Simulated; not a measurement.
## Lu: relaxation of cell and atoms with r2SCAN

The system is Lu.

```
Lu
1.0
    -1.95411    1.95411    1.95411
     1.95411   -1.95411    1.95411
     1.95411    1.95411   -1.95411
Lu
1
Direct
  0.00000 0.00000 0.00000
```

This isn't the form of Lu at room conditions, which is hcp.

| Item | Value |
| --- | --- |
| Program | unnamed code |
| Task | relaxation of cell and atoms |
| Functional | r2SCAN |
| Potentials or basis | built-in PAW |
| Cutoff | 500 eV (not typed: the program's choice for these potentials) |
| k mesh | 10 × 10 × 10 |
| Occupations | fermi-dirac, width 0.05 eV |
| Spin | no spin polarisation |
| Target pressure | 30 GPa |
| Target pressure (GPa) | 30 |

```
Relaxed volume                                         : 20.19 Å³/atom
Relaxed cell                                           : a = 2.971 Å, b = 2.971 Å, c = 2.971 Å, α = 109.47°, β = 109.47°, γ = 109.47°
Space group after relaxing (to 0.05 Å)                 : Im-3m (No. 229)
Energy change on relaxing (the enthalpy is what falls) : +674.8 meV/atom
Ionic steps                                            : 7
Pressure after relaxing                                : 30.0 GPa
Band gap on the k mesh                                 : none (metal or under the smearing width)
```

Step by step:
```
step  energy change (eV)  largest force (eV/Å)  volume (Å³)
   1              0.0000                0.0000        29.85
   2              0.0823                0.0000        25.69
   3              0.4011                0.0000        21.94
   4              0.7466                0.0000        19.81
   5              0.6650                0.0000        20.23
   6              0.6731                0.0000        20.19
   7              0.6748                0.0000        20.19
```

Final structure:
```xyz
1
Lattice="-1.7154 1.7154 1.7154 1.7154 -1.7154 1.7154 1.7154 1.7154 -1.7154" Properties=species:S:1:pos:R:3 pbc="T T T"
Lu    0.0000    0.0000    0.0000
```

Levels at points of the mesh, in eV from the Fermi level:
| k point | band 10 | band 11 | band 12 | band 13 | band 14 | band 15 |
| --- | --- | --- | --- | --- | --- | --- |
| (0.00, 0.00, 0.00) | -4.52 | -4.52 | -4.46 | 2.79 | 2.79 | 2.79 |
| (0.00, 0.00, -0.50) | -4.53 | -4.49 | -3.47 | 0.05 | 2.10 | 6.01 |
| (-0.50, -0.50, -0.50) | -4.49 | -4.49 | -3.11 | -3.11 | 9.33 | 9.33 |

Wall time 13 s on 2 threads of Intel(R) Xeon(R) Platinum 8488C (Sapphire Rapids), with other jobs on the host, peak memory 0.45 GiB.

Caveat: the volume moved by over 15 %; the plane-wave basis is chosen anew once the cell has moved, so the energies of steps on either side of that aren't comparable; the PAW data sets come from PBE, with cores solved anew for the run's functional, which leaves a small shift of forces and pressure. Spin-orbit coupling is left out, which matters for the levels of Lu.
